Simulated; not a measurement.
## 4 guesses for WBr4 and where they end

Method: DFT PBE, scalar-relativistic, plane waves, PAW. All cells share a 420 eV cutoff and Γ-centred k meshes spaced at most about 0.3 Å⁻¹ (about 0.25 or finer for metals, 2π included). Collinear spin in cells that started with moments and kept them past the coarse steps, no spin elsewhere.

Each guess was relaxed in cell and atoms at zero pressure, within the symmetry of its start. These are static total energies at zero pressure. Coordination counts Br atoms around W (those within 1.25 times the shortest such distance or 1.15 times the sum of covalent radii; a plus sign parts nearer from farther groups).

```csv
guess,made from,start group,V start (Å³/atom),end group,V end (Å³/atom),coordination at the end,gap on mesh (eV),largest moment (μB),E over the lowest end (meV/atom)
1,random cell,R3m,34.1,R3m,57.8,W 4,0.95,1.1,152
2,a Materials Project cell,C2/m,29.0,C2/m,34.3,W 6,0.26,-,0
3,random cell,Cmmm,32.8,Cmmm,58.8,W 2,0,2.1,1154
4,random cell,P6/mmm,34.8,?,?,?,?,?,?
```

Guess 4 as it starts:

Space group P6/mmm (No. 191). a = 5.270 Å, b = 5.270 Å, c = 7.234 Å, α = 90.00°, β = 90.00°, γ = 120.00°
| atom | site | symmetry | x | y | z |
| --- | --- | --- | --- | --- | --- |
| W | 1a | 6/mmm | 0.0000 | 0.0000 | 0.0000 |
| Br | 3f | mmm | 0.5000 | 0.0000 | 0.0000 |
| Br | 1b | 6/mmm | 0.0000 | 0.0000 | 0.5000 |

Q: Fill in the missing row: what does this guess relax into, and where does it rank?

A: It ends in space group P6/mmm (No. 191), with a = 6.013 Å, c = 5.098 Å, 31.9 Å³/atom and no gap, with moments up to 2.0 μB. It lies 1.02 eV/atom over the lowest end, above guess 1 and below guess 3. Counting Br atoms around W, this end has W 2+6 and the lowest (guess 2) has W 6.

```yaml
crystal:
  lattice:
    - [6.01303, 0.00000, 0.00000]
    - [-3.00651, 5.20743, 0.00000]
    - [0.00000, 0.00000, 5.09837]
  atoms:
    - { symbol: W, position: [0.00000, 0.00000, 0.00000] }
    - { symbol: Br, position: [0.50000, 0.00000, 0.00000] }
    - { symbol: Br, position: [0.00000, 0.50000, 0.00000] }
    - { symbol: Br, position: [0.50000, 0.50000, 0.00000] }
    - { symbol: Br, position: [0.00000, 0.00000, 0.50000] }
```

Energies over the elements count from the elements' standard structures at the same level, with no fitted energy shifts. The references include crystalline Br.

Q: Is the lowest end bound against the elements?

A: Yes: its formation energy is −0.473 eV/atom. Whether it is stable depends on the other phases of the system, which aren't compared here.

Weakly bound directions are ill-defined at this level, which has no dispersion term (C2/m, R3m, Cmmm), and this can change margins and order among such cells. Spin–orbit coupling, which can matter for W, is left out. Kohn–Sham gaps at this level usually fall short of measured ones. The reference form of Br is held partly by dispersion forces, which this level lacks. Another magnetic order may lie lower. Cells relaxed within their symmetry can be saddle points. Some candidate types were left out of the draw beforehand, so a known form may be missing.

Cost: 4 of the runs behind this (PBE cell relaxation; inputs of 5 to 10 atoms) took 91 s to 20 min of wall time each, on one thread of Arm Neoverse V2. Launch command: `dft run input.yaml --threads 1 --pin off --max-ram 2560MiB --backend cpu --events-out ev --progress --plain --runs-dir out`. The hosts were shared with other jobs. The program was a development build.
